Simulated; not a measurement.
# BiSe (C2/m): electronic heat capacity and spin susceptibility from the density of states

Computed with DFT PBE+D3(BJ), scalar-relativistic, plane waves, PAW.

Cutoff 420 eV; k points 10×10×8 on the computed 4-atom cell (Γ-centred); Gaussian smearing, width 0.10 eV; no spin polarisation.

Relaxed cell: C2/m, a = 6.081 Å, b = 6.038 Å, c = 6.112 Å, α = 90.00°, β = 102.86°, γ = 90.00°, 4 atoms in the primitive cell. Whether it is the stable form of this composition wasn't checked.

The density of states at the Fermi level is 1.892 states/eV in the cell of 4 atoms (2 formula units; both spins, tetrahedra on a 15×15×12 mesh).

Problem. What Sommerfeld coefficient and Pauli susceptibility does this give?

Solution. Per formula unit N(E_F) = 0.946 states/eV. γ = (π²/3) k_B² N(E_F) N_A = 2.357 mJ/(mol K²) per state/eV, so γ = 2.2 mJ/(mol K²), a mole of formula units. χ_P = μ_B² N(E_F) N_A = 3.23×10⁻⁵ emu/mol per state/eV gives 3.1×10⁻⁵ emu/mol. This is the bare band result: a measured γ of the same phase is as a rule larger by a factor 1 + λ from phonons and spin fluctuations, the spin part of χ is larger by the Stoner factor, and a measured χ also holds orbital and core terms. N(E_F) at one energy is sensitive to the mesh where the density of states has sharp peaks.

Spin-orbit coupling is left out, which matters for the bands of heavy elements.

Cost: 1 run of about 3.1 core-minutes, on AMD EPYC 7R43 (Zen 3) (shared hosts).